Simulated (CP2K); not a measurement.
Runs of CP2K 2026.2 on TaRu. The structure is cubic, space group Pm-3m (No. 221). Conventional cell: a = 3.187 Å, b = 3.187 Å, c = 3.187 Å, α = 90.00°, β = 90.00°, γ = 90.00°. Ta (site symmetry m-3m) is surrounded by 8 Ru at 2.76 Å. Around Ru (site symmetry m-3m) lie 8 Ta at 2.76 Å. 

```csv
task,level,points a segment of the path (NPOINTS),bands added on the path,gap on the mesh (eV),pressure (GPa)
band structure,HLE17,6,6,none,(a)
single point,HLE16,-,-,none,-49.1
band structure,LDA,6,6,none,-13.9
single point,WC,-,-,none,(b)
band structure,PBEsol,6,6,none,-10.1
single point,AM05,-,-,none,-11.1
```

Alike in all rows: potentials or basis POTENTIAL_UZH Ta GTH-PBE-q13, Ru GTH-PBE-q16; TZVP-MOLOPT-PBE-GTH basis; no spin polarisation; cell as given; k mesh 8 × 8 × 8; smearing fermi-dirac 0.05 eV.

Q: Fill in the values left out.

A: (a) -28.5; (b) -8.8.

Caveats: the potentials were made for another functional, which shifts forces and pressure; the basis of atomic orbitals isn't converged, which shifts pressures, moduli and gaps; spin-orbit coupling is left out, which moves the levels of the heavy elements (some runs); the potentials were made for a functional far from this one (some runs); the cell as given lies far from equilibrium (some runs).

A k mesh can miss the band edges, and the runs leave out spin-orbit coupling on Ru, Ta.

A gap of «none» marks a metal or a gap under the smearing width.

Runs at the PBE level aren't shown here.

Wall-clock times with 2 atoms in the input: WC single point, 63 s; HLE16 single point, 65 s; PBEsol band structure, 66 s; LDA band structure, 68 s; AM05 single point, 69 s; HLE17 band structure, 2.6 min. They ran on one thread of Intel Xeon Platinum 8488C (Sapphire Rapids). The times give a sense of scale, and aren't a controlled comparison. The hosts were shared with other jobs, which can slow a run.
